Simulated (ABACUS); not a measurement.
# CaCl2 (Hydrophilite): single point with r2SCAN

Crystal: CaCl2 (Hydrophilite).

```
CELL_PARAMETERS angstrom
6.24000 0.00000 0.00000
0.00000 6.43000 0.00000
0.00000 0.00000 4.20000
ATOMIC_POSITIONS crystal
Ca 0.50000 0.50000 0.50000
Ca 0.00000 0.00000 0.00000
Cl 0.22500 0.82500 0.50000
Cl 0.77500 0.17500 0.50000
Cl 0.72500 0.67500 0.00000
Cl 0.27500 0.32500 0.00000
```

* Program: ABACUS 3.10.1
* Task: single point
* Functional: r2SCAN
* Potentials or basis: SG15 ONCV 1.2 PBE
* Cutoff: 1075 eV
* Density cutoff: 4299 eV
* Basis: plane waves
* k mesh: 3 × 3 × 4
* Occupations: fermi-dirac, width 0.05 eV
* Spin: no spin polarisation

| Quantity | Value |
| --- | --- |
| Pressure | 0.0 GPa |
| Largest force | 0.173 eV/Å |
| Band gap on the k mesh | 6.09 eV, direct |

Forces on the atoms (eV/Å):
```
Ca   0.000  0.000  0.000
Ca   0.000  0.000  0.000
Cl  -0.119  0.126  0.000
Cl   0.119 -0.126  0.000
Cl  -0.119 -0.126  0.000
Cl   0.119  0.126  0.000
```

Stress tensor (GPa, compression positive):
```
 0.13  0.00  0.00
 0.00  0.44  0.00
 0.00  0.00 -0.66
```

Levels at points of the mesh, in eV from the valence-band top:
```tsv
k point	band 20	band 21	band 22	band 23	band 24	band 25	band 26	band 27	band 28	band 29
(0.00, 0.00, 0.00)	-1.13	-0.44	-0.16	-0.15	0.00	6.09	6.19	6.78	7.08	7.20
(0.00, 0.00, 0.50)	-1.06	-0.84	-0.84	-0.53	-0.53	7.18	7.18	7.20	7.20	7.51
```

It took 2.1 min on 4 MPI ranks on Intel(R) Xeon(R) Platinum 8375C CPU @ 2.90GHz (Ice Lake) (shared host), peak memory 0.52 GiB a rank.

Caveat: the potentials were made for another functional, which shifts forces and pressure; an odd mesh through Γ misses points on the zone boundary, where band edges often lie. r2SCAN opens gaps a little over a GGA but as a rule still falls short of measured ones.
